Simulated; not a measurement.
## Which way does InS + MgSe ⇌ InSe + MgS run?

Plane-wave DFT with scalar-relativistic PAW potentials, cutoff 420 eV, Γ-centred meshes chosen by cell and gap, Gaussian smearing with energies taken to zero width. Every cell was relaxed (cell and atoms) in a run of its own, within the symmetry of its start. Functional: PBE.

Total energies hold large constants for each element; a whole number of eV per atom of each element is taken off below, which cancels in a balanced reaction.

| compound | lowest structure computed | structures tried | V (Å³/atom) | gap on mesh (eV) | E (eV per formula unit, common shift removed) |
| --- | --- | --- | --- | --- | --- |
| InS | Pnnm | 6 | 26.08 | 1.50 | -0.9355 |
| MgSe | P6_3mc | 5 | 26.92 | 2.56 | -2.4025 |
| InSe | P6_3/mmc | 7 | 33.32 | 0.70 | -0.9757 |
| MgS | Fm-3m | 3 | 17.88 | 2.76 | -2.7488 |

Work out the reaction energy at 0 K.

ΔE = E(InSe) + E(MgS) − E(InS) − E(MgSe) = -0.386 eV, or -37 kJ per mole of reaction (-97 meV/atom). The right side is lower: In takes Se and Mg takes S. All four are computed as solids; where they are solids at ordinary conditions entropy changes little. A lower structure that wasn't tried would shift the value, and mixed crystals may lie lower than either side. This functional puts MgSe lowest in P6_3mc, which isn't its usual phase at room temperature.

Each cell of InSe holds layers, and where no dispersion correction was added their binding is poorly described.

Cost: 4 timed runs behind this (PBE cell relaxation; inputs of 2 to 8 atoms) took 1.4 s to 8.6 min of wall time each, on 1 to 4 threads of various AMD EPYC, Arm Neoverse and Intel Xeon processors. Launch command of the longest: `dft run input.yaml --threads 1 --pin off --max-ram 2560MiB --backend cpu --events-out ev --progress --plain --runs-dir out`. The hosts were shared with other jobs. The program was a development build.
